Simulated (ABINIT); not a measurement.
A run of ABINIT 10.8.3 (patched build) is set up as follows.

Contents of run.abi:

```
# Datasets
ndtset 3

# Pseudopotentials
pp_dirpath "./"
pseudos "Cu.upf, O.upf"

# Structure
acell 3*1.0 Angstrom
rprim
     2.3446500000    -1.7134000000     0.0000000000
     2.3446500000     1.7134000000     0.0000000000
    -0.8605543552     0.0000000000     5.0594363927
ntypat 2
znucl 29 8
natom 4
typat 1 1 2 2
chkprim 0
chksymtnons 0
tolsym 1.0e-6
xred
   0.4968000000   0.0032000000            1/2
   0.0032000000   0.4968000000            0.0
   0.4056000000   0.5714000000   0.7537000000
   0.5714000000   0.4056000000   0.2537000000

# Plane-wave basis
ecut 46.0

# k points
ngkpt 12 12 6
nshiftk 1
shiftk 0.0 0.0 0.0
istwfk *1

# Exchange and correlation
ixc 7

# Bands and occupations
occopt 3
tsmear 0.00183747

# SCF cycle
nstep 80

# Output
iomode 3
prteig 0
prtebands 0

# Dataset 1: ground state
nband1 30
tolvrs1 1.0e-12
prtden1 1
prtwf1 0
kptopt1 1

# Dataset 2: empty bands at fixed density
iscf2 -3
getden2 1
nband2 35
nbdbuf2 4
tolwfr2 1.0e-12
nstep2 120
prtden2 0
kptopt2 1

# Dataset 3: wave functions and velocity matrix elements in the full zone
optdriver3 8
wfk_task3 "wfk_optics_fullbz"
getwfk3 2
nband3 31
kptopt3 1
prtevk3 1
inclvkb3 2
```

Contents of optic.abi:

```
&FILES
 ddkfile_1 = 'runo_DS3_1_EVK.nc',
 ddkfile_2 = 'runo_DS3_2_EVK.nc',
 ddkfile_3 = 'runo_DS3_3_EVK.nc',
 wfkfile = 'runo_DS3_WFK.nc'
/
&PARAMETERS
 broadening = 0.003675,
 domega = 0.002,
 maxomega = 0.8,
 scissor = 0.000000,
 tolerance = 0.002
/
&COMPUTATIONS
 num_lin_comp = 3,
 lin_comp = 11,22,33,
 num_nonlin_comp = 0
/
```

Potentials or basis: PseudoDojo NC SR LDA v0.4.1 standard.

Launch:

```bash
$ mpirun --bind-to none -np 4 abinit run.abi > log 2>&1
$ optic optic.abi > optic.log 2>&1
```

**Question.** Estimate the pressure.

**Answer.** -9.7 GPa.

**Question.** What does it give for the largest force?

**Answer.** 0.802 eV/Å.

**Question.** Estimate the band gap on the k mesh.

**Answer.** None (metal or under the smearing width).

Stress tensor (GPa, compression positive):
```
-10.73   0.00  -0.15
  0.00  -5.88   0.00
 -0.15   0.00 -12.35
```

Caveat: the run has no spin polarisation; semilocal functionals often make such compounds metallic where correlation or magnetic order opens a gap, which also shifts bond lengths. With open d or f shells a metallic result of LDA can be an artefact of self-interaction; +U or a hybrid may open a gap.

The ABINIT run behind this (4 atoms in its input) took 22 min on 4 MPI ranks of Intel Xeon at 2.5 GHz (Skylake/Cascade Lake). The host was shared, so the time is rough.
